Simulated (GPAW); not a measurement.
The system is SrFeO3.

```
CELL_PARAMETERS angstrom
3.82881 0.00000 0.00000
0.00000 3.82881 0.00000
0.00000 0.00000 3.82881
ATOMIC_POSITIONS crystal
Sr 0.00000 0.00000 0.00000
Fe 0.50000 0.50000 0.50000
O 0.50000 0.50000 0.00000
O 0.50000 0.00000 0.50000
O 0.00000 0.50000 0.50000
```

The cell is a database's computed one.

Base run:

```yaml
Program: GPAW 26.7.0
Functional: PBEsol
Potentials_or_basis: PAW data sets generated in the run's folder for this functional
Cutoff: 800 eV
Basis: pw
k_mesh: 6 × 6 × 6
Occupations: fermi-dirac, width 0.05 eV
Spin: collinear spin, ferromagnetic start
Starting_moments: "[0.0, 3.0, 0.0, 0.0, 0.0] μB"
```

Its results: pressure -3.6 GPa; net moment 3.36 μB per cell; site moments Sr +0.01; Fe +2.75; O +0.11 μB.

Q: After a change of settings the same cell gave: pressure -4.7 GPa; net moment 3.10 μB per cell; site moments Sr +0.01; Fe +2.60; O +0.09 μB. Which change was it?
A. k mesh from 6 × 6 × 6 to 5 × 5 × 5
B. hubbard terms from none to Fe d U = 8 eV
C. k mesh from 6 × 6 × 6 to 7 × 7 × 7

A: A.

Caveats: a cell with one magnetic atom can't hold antiferromagnetic order, which such compounds often take.

Time and hardware: 10 timed runs behind this (inputs of 5 atoms) took 20 s to 1.7 min of wall time each (median 90 s), on one thread of AMD EPYC 9R45 (Zen 5) or Arm Neoverse V2. The hosts were shared with other jobs, which can slow a run.
